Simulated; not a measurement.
**Ni3Sn: properties at the relaxed cell**

The task, for Ni3Sn: compute bands, density of states and charges, compare with the cell as listed and measure the bulk modulus from energies at several volumes.

Program: an electronic-structure code. Level of theory: DFT PBE, scalar-relativistic, plane waves, PAW. These are calculated values, not measurements.

1 further run of the same task is left out (set aside as unsound or not needed).

**1. Starting point**

Symmetry: Fm-3m, No. 225, cubic system. The conventional cell has a = 5.938 Å, b = 5.938 Å, c = 5.938 Å, α = 90.00°, β = 90.00°, γ = 90.00°. Ni (site symmetry m-3m) has 8 Ni at 2.57 Å as nearest neighbours. Around Ni (site symmetry -43m) lie 4 Ni at 2.57 Å and 4 Sn at 2.57 Å. Sn (site symmetry m-3m) has 8 Ni at 2.57 Å as nearest neighbours.

As a file:

```cif
data_structure
_symmetry_space_group_name_H-M 'P 1'
_symmetry_Int_Tables_number 1
_cell_length_a 4.1988
_cell_length_b 4.1988
_cell_length_c 4.1988
_cell_angle_alpha 60.000
_cell_angle_beta 60.000
_cell_angle_gamma 60.000
_cell_volume 52.34
loop_
_atom_site_label
_atom_site_type_symbol
_atom_site_fract_x
_atom_site_fract_y
_atom_site_fract_z
_atom_site_occupancy
Ni1 Ni 0.50000 0.50000 0.50000 1
Ni2 Ni 0.25000 0.25000 0.25000 1
Ni3 Ni 0.75000 0.75000 0.75000 1
Sn1 Sn 0.00000 0.00000 0.00000 1
```

It is the result of an earlier relaxation at this level (volume 13.09 Å³/atom; gap on the mesh: none (metal)).

**2. Static run: bands, density of states and charges**

input.yaml reads:

```yaml
crystal:
  lattice:
    - [0.0, 2.968969627, 2.968969627]
    - [2.968969627, 0.0, 2.968969627]
    - [2.968969627, 2.968969627, 0.0]
  atoms:
    - { symbol: Ni, position: [0.5, 0.5, 0.5] }
    - { symbol: Ni, position: [0.25, 0.25, 0.25] }
    - { symbol: Ni, position: [0.75, 0.75, 0.75] }
    - { symbol: Sn, position: [0.0, 0.0, 0.0] }
basis:
  ecutwfc: 420
kpoints:
  mp_grid: { grid: [12, 12, 12] }
  band_path:
    path:
      - [[0.0, 0.0, 0.0], [0.5, 0.0, 0.5], [0.625, 0.25, 0.625]]
      - [[0.375, 0.375, 0.75], [0.0, 0.0, 0.0], [0.5, 0.5, 0.5], [0.5, 0.25, 0.75], [0.5, 0.0, 0.5]]
    npoints: 14
hamiltonian:
  xc: pbe
scf:
  occupations: { method: gaussian, width: 0.1 }
  n_extra_bands: 10
output:
  forces: true
  stress: true
  eigenvalues: true
  populations: true
  dos: { projected: true, de: 0.02, nscf_kmesh: { grid: [18, 18, 18] } }
  bader: true
```

Run with:

```
dft run input.yaml --threads 2 --pin off --max-ram 5120MiB --backend cpu --events-out ev --progress --plain --runs-dir out
```

What it wrote:

```text
Warning: RAYON_NUM_THREADS=2 ignored (pool sized by the plan → 2); use --threads N
scf.n_extra_bands = 10 over 34 filled bands (N_el = 68.0): the run solves 44 bands
Engine: dft, aarch64-unknown-linux-gnu
Pseudopotentials: kind: paw
Pseudopotential: Ni, paw, valence charge 18, recommended cutoff 420 eV (normal), Ni.paw
Pseudopotential: Sn, paw, valence charge 14, recommended cutoff 420 eV (normal), Sn.paw
Functional definition: PBE
  parameter kappa = 0.804
  parameter beta = 0.06672455060314922
  exchange = pbe_x(kappa = kappa, mu = beta*pi^2/3)
  correlation = pbe_c(beta = beta)
Crystal: 4 atoms, lattice volume = 52.342 Å³
Basis set: ecut = 420 eV, 965 PW (Γ), exchange–correlation on 60×60×60 points (8 copies of the dense FFT grid, shifted against one another)
Bands: 44, of which v1, the nominal top of the filled ones, is band 34 counted from 1 (33 counted from 0)
Symmetry: 48 space group operations
Space group: Fm-3m (ITA 225), of the structure as read, at distance tolerance 3.7e-5 Å
k-points: 72 of 1728
Non-local potential: Ni, projectors of the file, l = 0: 3, l = 1: 2, l = 2: 3, l = 3: 1
Non-local potential: Sn, projectors of the file, l = 0: 2, l = 1: 2, l = 2: 2, l = 3: 2
PAW form: soft (Blöchl's): semilocal exchange-correlation on the pseudo side does not see the compensation charge
PAW one-centre angular grid: Ni, 590 points (default); XC on 64 Gauss nodes
PAW one-centre angular grid: Sn, 590 points (default); XC on 64 Gauss nodes
Initial density: superposition of atomic densities (neutral atoms: chi_scale 0, normalization atom), corrected by the library's trained network
Initial wavefunctions: pseudopotential atomic-orbital guess
Functional: x = pbe(κ = 0.804, μ = 0.2195149727645171), c = pbe(β = 0.06672455060314922)
SCF iter   1: F=—  HF=-23543.872218 eV  |F-HF|=—  |Δ(HF+E_count)|=         —  Δρ=4.60e-3  dr2=9.45e-3  ethr=1.77e-3  ⟨swp⟩=6.0  Hψ=12016  notcnv=0  defer=49
preconditioner: auto → Kerker (q_TF=auto, 2.850 Å⁻¹)  [metal: Δε(μ)=0.046 eV  Ē_g=13.688 eV  σ=0.100 eV  W_gap=0.25  n_scr=14 (ndim 8)  ℏωp=34.0 eV  f_vac=0.000  D(μ)=2.55/eV (n_scr^D=14)]
SCF iter   2: F=—  HF=-23543.871343 eV  |F-HF|=—  |Δ(HF+E_count)|=   8.74e-4  Δρ=2.08e-3  dr2=2.16e-3  ethr=1.39e-5  ⟨swp⟩=2.0  Hψ=4831  notcnv=0  defer=65
SCF iter   3: F=—  HF=-23543.871282 eV  |F-HF|=—  |Δ(HF+E_count)|=   6.10e-5  Δρ=2.51e-4  dr2=4.27e-5  ethr=3.17e-6  ⟨swp⟩=1.0  Hψ=2948  notcnv=0  defer=65
SCF iter   4: F=—  HF=-23543.871283 eV  |F-HF|=—  |Δ(HF+E_count)|=   1.00e-6  Δρ=9.79e-5  dr2=2.77e-6  ethr=6.28e-8  ⟨swp⟩=2.1  Hψ=4204  notcnv=0  defer=65
SCF iter   5: F=—  HF=-23543.871283 eV  |F-HF|=—  |Δ(HF+E_count)|=   2.30e-7  Δρ=3.96e-5  dr2=7.80e-7  ethr=4.08e-9  ⟨swp⟩=2.4  Hψ=5074  notcnv=0  defer=65
SCF iter   6: F=—  HF=-23543.871283 eV  |F-HF|=—  |Δ(HF+E_count)|=   1.30e-7  Δρ=1.63e-5  dr2=1.14e-7  ethr=1.15e-9  ⟨swp⟩=2.0  Hψ=3904  notcnv=0  defer=65
SCF iter   7: F=-23543.871283 eV  HF=-23543.871283 eV  |F-HF|=9.52e-9  |Δ(HF+E_count)|=   4.22e-9  Δρ=4.76e-6  dr2=1.00e-8  ethr=1.47e-10  ⟨swp⟩=8.3  Hψ=14293  notcnv=0
SCF 1 converged in 7 iterations: F = -23543.871283 eV  dr2 = 1.00e-8
NSCF: frozen V_eff on 86 k-points
NSCF: frozen V_eff on 195 k-points
SCF converged after 7 iterations
Free energy (F): -23543.871283 eV
Harris-Foulkes:  -23543.871283 eV  (|F-HF|=9.52e-9)
Internal energy: -23543.858677 eV  (E = F + TS)
E sigma→0 (E₀):  -23543.864980 eV
Entropy (-TS):   -0.012606 eV (-3.151 meV/atom)
Fermi energy:    17.238119 eV
--- Per-component energies (eV) ---
  E_band       = -877.385536
  E_kinetic    = 1043.247275
  E_local      = -11662.376364  (includes V_loc(G=0)·N_el)
  E_nonlocal   = 1892.905855
  E_hartree    = 5120.511358
  E_xc         = -635.743672
  E_vxc        = -423.059613  (∫ρ·V_xc dr)
  E_paw        = -9046.794019  (= ΣΔE_a)
  E_vpaw       = -1969.117953  (= ΣTr[D̂ρ^β])
  E_aug_tail   = 0.001474  (compensation charges beyond the density's cutoff)
  E_ewald      = -10255.610584
  E_smearing   = -0.012606  (= −TS)
  E_closure    = -0.000000  (closes the sum)
  Σ components = -23543.871283   (vs F -23543.871283, Δ=0.00e0)
--- Forces (eV/Å), atoms counted from 1 ---
  atom   1  Ni     0.00000000    -0.00000000    -0.00000000
  atom   2  Ni    -0.00000000    -0.00000000    -0.00000000
  atom   3  Ni    -0.00000000    -0.00000000     0.00000000
  atom   4  Sn    -0.00000000     0.00000000    -0.00000000
  max |Σ_I F_I| component: 3.24e-17 eV/Å
--- Stress (GPa, compression-positive) ---
        0.026587       0.000000      -0.000000
        0.000000       0.026587       0.000000
        0.000000      -0.000000       0.026587
  P = ⅓ Tr σ = 0.0266 GPa (0.266 kbar)
--- Band table (eV; the first three rows and the last of 72) ---
  k-point 0: bands = ["-85.6259", "-85.6228", "-85.3775", "-46.0529", "-46.0529", "-46.0529", "-46.0438", "-46.0438", "-46.0438", "-45.7894", "-45.7894", "-45.7894", "-4.0672", "-4.0672", "-4.0672", "-4.0075", "-4.0075", "6.0912", "13.7535", "13.7535", "13.7535", "14.2612", "14.2612", "15.1671", "15.1671", "15.1671", "16.3897", "16.3897", "16.3897", "16.5826", "16.5826", "16.6589", "16.6589", "20.6356", "21.2639", "21.2639", "21.2639", "22.3525", "22.3525", "22.3525", "23.7580", "24.0543", "24.0543", "24.0543"]
  k-point 1: bands = ["-85.6258", "-85.6229", "-85.3775", "-46.0533", "-46.0529", "-46.0529", "-46.0439", "-46.0439", "-46.0433", "-45.7895", "-45.7893", "-45.7893", "-4.0673", "-4.0664", "-4.0664", "-4.0072", "-4.0072", "6.1804", "13.6385", "13.7361", "13.7361", "14.3177", "14.3177", "15.1499", "15.1536", "15.1536", "16.2742", "16.3243", "16.3243", "16.6117", "16.6117", "16.6505", "16.6505", "19.9894", "21.0646", "21.0646", "21.1856", "22.5252", "22.5252", "22.5443", "23.9111", "24.0505", "24.0505", "24.8320"]
  k-point 2: bands = ["-85.6256", "-85.6230", "-85.3775", "-46.0538", "-46.0527", "-46.0527", "-46.0443", "-46.0443", "-46.0426", "-45.7898", "-45.7891", "-45.7891", "-4.0674", "-4.0643", "-4.0643", "-4.0062", "-4.0062", "6.4452", "13.2779", "13.7066", "13.7066", "14.4557", "14.4557", "15.0670", "15.1201", "15.1201", "16.0159", "16.1860", "16.1860", "16.6181", "16.6181", "16.6566", "16.6566", "18.9914", "20.7499", "20.7499", "20.9400", "22.5179", "22.5179", "23.0403", "24.0342", "24.3958", "24.3958", "26.7031"]
  k-point 71: bands = ["-85.6241", "-85.6241", "-85.3779", "-46.0616", "-46.0548", "-46.0499", "-46.0499", "-46.0382", "-46.0381", "-45.7900", "-45.7900", "-45.7868", "-4.0642", "-4.0642", "-4.0433", "-4.0120", "-3.9957", "9.1767", "12.0744", "12.0744", "12.9687", "14.4456", "14.8985", "14.8985", "15.0763", "15.4241", "15.4241", "15.7070", "15.9652", "16.4696", "16.5376", "16.5703", "16.5703", "16.8690", "16.8690", "16.9308", "22.9158", "23.3661", "23.8480", "23.8480", "29.6482", "29.6482", "30.4079", "31.2252"]
--- Löwdin populations: 4 sites ---
  site symbol       q [e]
     0     Ni     17.6703
     1     Ni     17.6241
     2     Ni     17.6241
     3     Sn     14.5045
  spilling = 0.008484 (of n_electrons = 68.000000)
--- Bader charges: 4 sites ---
  site symbol  charge [e]  shift [e]
     0     Ni     -0.0711     0.0003
     1     Ni     -0.2036     0.0015
     2     Ni     -0.2036     0.0015
     3     Sn      0.4783     0.0033
  estimated error of the sums over rays = 4.2e-4 e
```

Wall time 28 s (2 threads of an Arm CPU, shared host); peak memory 0.51 GiB.

Per atom:

```tsv
atom	Löwdin electrons	Bader charge (e)	Bader volume (Å³)
Ni1	17.67	-0.07	12.2
Ni2	17.62	-0.20	12.2
Ni3	17.62	-0.20	12.2
Sn4	14.50	+0.48	15.7
```

The Löwdin counts miss 0.58 of the 68 electrons, which the atomic orbitals do not span, so they are no charges.

From bands.tsv, the levels nearest the Fermi level at the path's corners, in eV from the Fermi level:

```
point  band 31  band 32  band 33  band 34  band 35  band 36  band 37  band 38
    Γ    -0.66    -0.58    -0.58     3.40     4.03     4.03     4.03     5.11
    X    -0.78    -0.68    -0.61    -0.40    -0.40    -0.38     2.79     3.54
    U    -0.83    -0.54    -0.49    -0.40    -0.25     0.08     3.15     5.97
    K    -0.83    -0.54    -0.49    -0.40    -0.25     0.08     3.15     5.97
    Γ    -0.66    -0.58    -0.58     3.40     4.03     4.03     4.03     5.11
    L    -0.70    -0.61    -0.61    -0.39     3.18     3.18     3.36     3.94
    W    -0.70    -0.67    -0.67    -0.37    -0.37    -0.31     5.68     6.13
    X    -0.78    -0.68    -0.61    -0.40    -0.40    -0.38     2.79     3.54
```

Counts of states by energy window (eV from the Fermi level), total and by projection:

| from | to | total | Ni 4s | Ni 3d | Sn 5p |
| --- | --- | --- | --- | --- | --- |
| -8 | -7 | 0.00 | 0.00 | 0.00 | 0.00 |
| -7 | -6 | 0.32 | 0.11 | 0.03 | 0.16 |
| -6 | -5 | 1.38 | 0.34 | 0.29 | 0.62 |
| -5 | -4 | 1.25 | 0.24 | 0.44 | 0.50 |
| -4 | -3 | 3.20 | 0.31 | 1.88 | 0.96 |
| -3 | -2 | 8.38 | 0.20 | 7.54 | 0.37 |
| -2 | -1 | 7.54 | 0.07 | 7.12 | 0.12 |
| -1 | 0 | 9.90 | 0.10 | 9.52 | 0.19 |
| 0 | 1 | 2.00 | 0.13 | 1.32 | 0.38 |
| 1 | 2 | 1.15 | 0.10 | 0.51 | 0.36 |
| 2 | 3 | 0.70 | 0.07 | 0.21 | 0.27 |
| 3 | 4 | 1.59 | 0.68 | 0.30 | 0.18 |
| 4 | 5 | 1.42 | 0.53 | 0.17 | 0.19 |
| 5 | 6 | 1.57 | 0.52 | 0.14 | 0.31 |

Below -8 eV lie 36 or so more states.

**3. The cell as listed, for comparison**

input.yaml reads:

```yaml
crystal:
  lattice:
    - [0.0, 2.99, 2.99]
    - [2.99, 0.0, 2.99]
    - [2.99, 2.99, 0.0]
  atoms:
    - { symbol: Ni, position: [0.5, 0.5, 0.5] }
    - { symbol: Ni, position: [0.25, 0.25, 0.25] }
    - { symbol: Ni, position: [0.75, 0.75, 0.75] }
    - { symbol: Sn, position: [0.0, 0.0, 0.0] }
basis:
  ecutwfc: 420
kpoints:
  mp_grid: { grid: [12, 12, 12] }
hamiltonian:
  xc: pbe
scf:
  occupations: { method: gaussian, width: 0.1 }
output:
  forces: true
  stress: true
  eigenvalues: true
  populations: true
```

Run with:

```
dft run input.yaml --threads 2 --pin off --max-ram 5120MiB --backend cpu --events-out ev --progress --plain --runs-dir out
```

What it wrote (excerpt; [...] marks lines left out):

```text
Warning: RAYON_NUM_THREADS=2 ignored (pool sized by the plan → 2); use --threads N
[...]
[... 4 set-up lines as earlier in the session ...]
[...]
Crystal: 4 atoms, lattice volume = 53.462 Å³
Basis set: ecut = 420 eV, 1037 PW (Γ), exchange–correlation on 60×60×60 points (8 copies of the dense FFT grid, shifted against one another)
Bands: 41, of which v1, the nominal top of the filled ones, is band 34 counted from 1 (33 counted from 0)
[... 1 set-up line as earlier in the session ...]
Space group: Fm-3m (ITA 225), of the structure as read, at distance tolerance 3.8e-5 Å
k-points: 72 of 1728
[...]
SCF iter   1: F=—  HF=-23543.860931 eV  |F-HF|=—  |Δ(HF+E_count)|=         —  Δρ=4.47e-3  dr2=8.82e-3  ethr=1.77e-3  ⟨swp⟩=5.8  Hψ=10597  notcnv=0  defer=12
[...]
SCF converged after 7 iterations
Free energy (F): -23543.859758 eV
[...]
E sigma→0 (E₀):  -23543.853255 eV
Entropy (-TS):   -0.013006 eV (-3.251 meV/atom)
Fermi energy:    16.785303 eV
[...]
--- Forces (eV/Å), atoms counted from 1 ---
  atom   1  Ni     0.00000000     0.00000000     0.00000000
  atom   2  Ni    -0.00000000    -0.00000000    -0.00000000
  atom   3  Ni     0.00000000     0.00000000     0.00000000
  atom   4  Sn    -0.00000000     0.00000000     0.00000000
[...]
--- Stress (GPa, compression-positive) ---
       -3.257764       0.000000       0.000000
        0.000000      -3.257764       0.000000
       -0.000000      -0.000000      -3.257764
  P = ⅓ Tr σ = -3.2578 GPa (-32.578 kbar)
--- Band table (eV; the first three rows and the last of 72) ---
[...]
--- Löwdin populations: 4 sites ---
  site symbol       q [e]
     0     Ni     17.6700
     1     Ni     17.6218
     2     Ni     17.6218
     3     Sn     14.5105
  spilling = 0.008470 (of n_electrons = 68.000000)
```

Run time: 4.5 s. Hardware: 2 threads of an Arm CPU, shared host; peak memory 0.42 GiB.

Per atom:

```tsv
atom	Löwdin electrons
Ni1	17.67
Ni2	17.62
Ni3	17.62
Sn4	14.51
```

The Löwdin counts miss 0.58 of the 68 electrons, which the atomic orbitals do not span, so they are no charges.

**4. Point at V/V0 = 0.97**

input.yaml: that of step 3 with these lines changed.

```diff
@@ -2,5 +2,5 @@
   lattice:
-    - [0.0, 2.99, 2.99]
-    - [2.99, 0.0, 2.99]
-    - [2.99, 2.99, 0.0]
+    - [0.0, 2.9389779843, 2.9389779843]
+    - [2.9389779843, 0.0, 2.9389779843]
+    - [2.9389779843, 2.9389779843, 0.0]
   atoms:
@@ -22,2 +22,5 @@
   eigenvalues: true
-  populations: true
+  write_density: true
+  write_potential: true
+  elf: true
+  volumetric_format: npy
```

Run with:

```
dft run input.yaml --threads 2 --pin off --max-ram 5120MiB --backend cpu --events-out ev --progress --plain --runs-dir out
```

What it wrote (excerpt; [...] marks lines left out):

```text
Warning: RAYON_NUM_THREADS=2 ignored (pool sized by the plan → 2); use --threads N
[...]
[... 4 set-up lines as earlier in the session ...]
[...]
Crystal: 4 atoms, lattice volume = 50.771 Å³
Basis set: ecut = 420 eV, 965 PW (Γ), exchange–correlation on 60×60×60 points (8 copies of the dense FFT grid, shifted against one another)
Bands: 41, of which v1, the nominal top of the filled ones, is band 34 counted from 1 (33 counted from 0)
[... 2 set-up lines as earlier in the session ...]
k-points: 72 of 1728
[...]
SCF iter   1: F=—  HF=-23543.846834 eV  |F-HF|=—  |Δ(HF+E_count)|=         —  Δρ=4.83e-3  dr2=1.03e-2  ethr=1.77e-3  ⟨swp⟩=5.8  Hψ=10569  notcnv=0  defer=19
[...]
SCF iter   7: F=-23543.845587 eV  HF=-23543.845587 eV  |F-HF|=3.24e-9  |Δ(HF+E_count)|=   2.29e-8  Δρ=2.73e-6  dr2=2.42e-9  ethr=1.47e-10  ⟨swp⟩=11.8  Hψ=21261  notcnv=0
[...]
SCF converged after 7 iterations
Free energy (F): -23543.845587 eV
[...]
E sigma→0 (E₀):  -23543.839549 eV
Entropy (-TS):   -0.012076 eV (-3.019 meV/atom)
Fermi energy:    17.906657 eV
[...]
--- Forces (eV/Å), atoms counted from 1 ---
  atom   1  Ni     0.00000000     0.00000000     0.00000000
  atom   2  Ni     0.00000000    -0.00000000    -0.00000000
  atom   3  Ni     0.00000000    -0.00000000     0.00000000
  atom   4  Sn    -0.00000000     0.00000000     0.00000000
[...]
--- Stress (GPa, compression-positive) ---
        5.380854       0.000000       0.000000
        0.000000       5.380854       0.000000
       -0.000000      -0.000000       5.380854
  P = ⅓ Tr σ = 5.3809 GPa (53.809 kbar)
--- Band table (eV; the first three rows and the last of 72) ---
[...]
```

It took 4.6 s on 2 threads of an Arm CPU, shared host; peak memory 0.41 GiB.

Axes a, b and c in the maps are those of this run's conventional cell (a, b, c = 5.878, 5.878, 5.878 Å).

Density in a lattice plane of the grid's cell (edges 5.88 and 5.88 Å, at 0.000 of the third edge), which holds Ni and Sn.

Ten even steps from '0' (0.19 e/Å³) to '9' (53.09 e/Å³):
```
210000000013531000000001
000000000000000000000000
000000000000000000000000
000000000000000000000000
000000000000000000000000
000000000000000000000000
000000000000000000000000
000000000000000000000000
531000000001210000000013
961000000012321000000016
531000000001210000000013
000000000000000000000000
000000000000000000000000
000000000000000000000000
000000000000000000000000
000000000000000000000000
000000000000000000000000
000000000000000000000000
210000000013531000000001
321000000016961000000012
```
Columns run along the first of these edges and rows up along the second, over one cell in 24 and 20 even steps from the bottom left corner. Atoms in the plane (fractional): Ni at (0.00, 0.50), Ni at (0.50, 0.00), Sn at (0.00, 0.00), Sn at (0.50, 0.50).

ELF in the same plane.

Ten even steps from '0' (0.00) to '9' (0.69):
```
001334432346764323443310
123344432234443223444332
333444433222222233444443
344444333332223333344444
444443334444444443334444
223333344444344444333332
222233444433334444433222
443223444332123344432234
764323443310001334432346
985322443300000334422358
764323443310001334432346
443223444332123344432234
222233444443333444433222
223333344444344444333332
444443334444444443334444
344444333332223333344444
334444433222222233444433
123344432234443223444332
001334432346764323443310
000334422358985322443300
```
Columns run along the first of these edges and rows up along the second, over one cell in 24 and 20 even steps from the bottom left corner. Atoms in the plane (fractional): Ni at (0.00, 0.50), Ni at (0.50, 0.00), Sn at (0.00, 0.00), Sn at (0.50, 0.50).

Both are smooth fields of the valence electrons: close to the nuclei they are not physical.

**5. The cell scaled to 1.03 of its volume**

input.yaml: that of step 4 with these lines changed.

```diff
@@ -2,5 +2,5 @@
   lattice:
-    - [0.0, 2.9389779843, 2.9389779843]
-    - [2.9389779843, 0.0, 2.9389779843]
-    - [2.9389779843, 2.9389779843, 0.0]
+    - [0.0, 2.9983672778, 2.9983672778]
+    - [2.9983672778, 0.0, 2.9983672778]
+    - [2.9983672778, 2.9983672778, 0.0]
   atoms:
@@ -22,5 +22 @@
   eigenvalues: true
-  write_density: true
-  write_potential: true
-  elf: true
-  volumetric_format: npy
```

Run with:

```
dft run input.yaml --threads 2 --pin off --max-ram 5120MiB --backend cpu --events-out ev --progress --plain --runs-dir out
```

What it wrote (excerpt; [...] marks lines left out):

```text
[...]
SCF converged after 7 iterations
Free energy (F): -23543.848888 eV
[...]
E sigma→0 (E₀):  -23543.842303 eV
Entropy (-TS):   -0.013171 eV (-3.293 meV/atom)
Fermi energy:    16.608656 eV
[...]
--- Forces (eV/Å), atoms counted from 1 ---
  atom   1  Ni     0.00000000    -0.00000000    -0.00000000
  atom   2  Ni     0.00000000     0.00000000     0.00000000
  atom   3  Ni     0.00000000    -0.00000000    -0.00000000
  atom   4  Sn    -0.00000000    -0.00000000     0.00000000
[...]
--- Stress (GPa, compression-positive) ---
       -4.464377       0.000000      -0.000000
        0.000000      -4.464377       0.000000
       -0.000000      -0.000000      -4.464377
  P = ⅓ Tr σ = -4.4644 GPa (-44.644 kbar)
--- Band table (eV; the first three rows and the last of 72) ---
[...]
```

Run time: 3.5 s. Hardware: 2 threads of an Arm CPU, shared host; peak memory 0.41 GiB.

**6. The cell scaled to 0.94 of its volume**

input.yaml: that of step 5 with these lines changed.

```diff
@@ -2,5 +2,5 @@
   lattice:
-    - [0.0, 2.9983672778, 2.9983672778]
-    - [2.9983672778, 0.0, 2.9983672778]
-    - [2.9983672778, 2.9983672778, 0.0]
+    - [0.0, 2.9083614038, 2.9083614038]
+    - [2.9083614038, 0.0, 2.9083614038]
+    - [2.9083614038, 2.9083614038, 0.0]
   atoms:
```

Run with:

```
dft run input.yaml --threads 2 --pin off --max-ram 5120MiB --backend cpu --events-out ev --progress --plain --runs-dir out
```

What it wrote (excerpt; [...] marks lines left out):

```text
Warning: RAYON_NUM_THREADS=2 ignored (pool sized by the plan → 2); use --threads N
[...]
[... 4 set-up lines as earlier in the session ...]
[...]
Crystal: 4 atoms, lattice volume = 49.201 Å³
Basis set: ecut = 420 eV, 941 PW (Γ), exchange–correlation on 60×60×60 points (8 copies of the dense FFT grid, shifted against one another)
Bands: 41, of which v1, the nominal top of the filled ones, is band 34 counted from 1 (33 counted from 0)
[... 2 set-up lines as earlier in the session ...]
k-points: 72 of 1728
[...]
SCF iter   1: F=—  HF=-23543.763763 eV  |F-HF|=—  |Δ(HF+E_count)|=         —  Δρ=4.55e-3  dr2=8.76e-3  ethr=1.77e-3  ⟨swp⟩=5.8  Hψ=10509  notcnv=0  defer=22
[...]
SCF iter   7: F=-23543.762499 eV  HF=-23543.762499 eV  |F-HF|=8.11e-9  |Δ(HF+E_count)|=   2.08e-8  Δρ=5.22e-6  dr2=9.57e-9  ethr=1.47e-10  ⟨swp⟩=7.8  Hψ=13104  notcnv=0
[...]
SCF converged after 7 iterations
Free energy (F): -23543.762499 eV
[...]
E sigma→0 (E₀):  -23543.756705 eV
Entropy (-TS):   -0.011588 eV (-2.897 meV/atom)
Fermi energy:    18.617931 eV
[...]
--- Forces (eV/Å), atoms counted from 1 ---
  atom   1  Ni     0.00000000    -0.00000000    -0.00000000
  atom   2  Ni    -0.00000000     0.00000000     0.00000000
  atom   3  Ni    -0.00000000     0.00000000    -0.00000000
  atom   4  Sn    -0.00000000    -0.00000000    -0.00000000
[...]
--- Stress (GPa, compression-positive) ---
       11.764635       0.000000       0.000000
        0.000000      11.764635      -0.000000
       -0.000000      -0.000000      11.764635
  P = ⅓ Tr σ = 11.7646 GPa (117.646 kbar)
--- Band table (eV; the first three rows and the last of 72) ---
[...]
```

Run time: 4.1 s. Hardware: 2 threads of an Arm CPU, shared host; peak memory 0.41 GiB.

[end of part 1 of 2]
